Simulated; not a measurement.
**FeAgO2 (R-3m): magnetic orders compared**

One table from this session's results is given with a row withheld; the runs are named, their logs left out.

Computed with an electronic-structure code (DFT PBE, scalar-relativistic, plane waves, PAW, unless a step's input says otherwise).

## The system as given

The structure is trigonal, space group R-3m (No. 166). Conventional cell: a = 3.063 Å, b = 3.063 Å, c = 18.850 Å, α = 90.00°, β = 90.00°, γ = 120.00°. Fe (site symmetry -3m) has 6 O at 2.06 Å as nearest neighbours. Around Ag (site symmetry -3m) lie 2 O at 2.09 Å. O (site symmetry 3m) has 3 Fe at 2.06 Å and 1 Ag at 2.09 Å as nearest neighbours.

As a file:

```
CELL_PARAMETERS angstrom
1.53167 0.88431 6.28330
-1.53167 0.88431 6.28330
0.00000 -1.76862 6.28330
ATOMIC_POSITIONS crystal
Fe 0.50000 0.50000 0.50000
Ag 0.00000 0.00000 0.00000
O 0.11113 0.11113 0.11113
O 0.88887 0.88887 0.88887
```

This cell comes from an earlier session at PBE: 12.766 Å³/atom at 0.01 GPa, on a 14×14×14 mesh.

Set-up of the first run:

File input.yaml:

```yaml
crystal:
  lattice:
    - [1.5316718171, -0.8843111359, 12.566598184]
    - [0.0, 1.7686222718, 12.566598184]
    - [-1.5316718171, -0.8843111359, 12.566598184]
  atoms:
    - { symbol: Fe, position: [0.25, 0.25, 0.25], spin: 5.0 }
    - { symbol: Ag, position: [0.0, 0.0, 0.0] }
    - { symbol: O, position: [0.0555651637, 0.0555651637, 0.0555651637] }
    - { symbol: O, position: [0.4444348363, 0.4444348363, 0.4444348363] }
    - { symbol: Fe, position: [0.75, 0.75, 0.75], spin: 5.0 }
    - { symbol: Ag, position: [0.5, 0.5, 0.5] }
    - { symbol: O, position: [0.5555651637, 0.5555651637, 0.5555651637] }
    - { symbol: O, position: [0.9444348363, 0.9444348363, 0.9444348363] }
basis:
  ecutwfc: 420
  ecutrho_ratio: 4
kpoints:
  mp_grid: { grid: [10, 10, 10] }
hamiltonian:
  xc: pbe
scf:
  occupations: { method: gaussian, width: 0.05 }
  lower_state_search: "off"
output:
  forces: true
  stress: true
  eigenvalues: true
  populations: true
magnetization:
  spin_polarized: true
```

Run with:

```console
dft run input.yaml --threads 4 --pin off --max-ram 10240MiB --backend cpu --events-out ev --progress --plain --runs-dir out
```

Among the steps run: Ferromagnetic, larger cell; Antiferromagnetic, propagation vector (0, 0, 3/2); Antiferromagnetic, propagation vector (0, -1/2, 1/2); Antiferromagnetic, propagation vector (-1/2, 0, 1); No spin polarisation.

One table of the session follows, with a row left open; its other results are not shown here.

It belongs to the step «The orders side by side». 

```
                                               order  above the lowest (meV/atom)  largest moment (μB)  pressure (GPa)
                                       ferromagnetic                         32.8                 3.77             0.0
   antiferromagnetic, propagation vector (0, 0, 3/2)                            ?                    ?               ?
antiferromagnetic, propagation vector (0, -1/2, 1/2)                          1.1                 3.65            -1.5
  antiferromagnetic, propagation vector (-1/2, 0, 1)                          0.0                 3.64            -1.6
                                no spin polarisation                        165.9                 0.00           -16.4
```

Q: Estimate the row for antiferromagnetic, propagation vector (0, 0, 3/2) from the others.

As computed: above the lowest (meV/atom): 28.7; largest moment (μB): 3.79; pressure (GPa): 0.0. In the column «above the lowest (meV/atom)» it lies between antiferromagnetic, propagation vector (0, -1/2, 1/2) (1.1) and ferromagnetic (32.8).

The first row is the run of the earlier session that started with parallel moments (-3301.0072 eV/atom).

To keep in mind: Only these orders were tried, at zero temperature; the one found in experiment may not be among them. Warnings in the runs' records: given moment on shells.

Wall-clock times with 4 to 8 atoms in the input, where recorded: PBE single point (7 runs), 4.5 to 48 s each; PBE cell relaxation (2 runs), 77 s to 5.4 min each. They ran on 4 threads of Arm Neoverse V2. Each time covers all that its run computed. The hosts were shared with other jobs. The program was a development build.
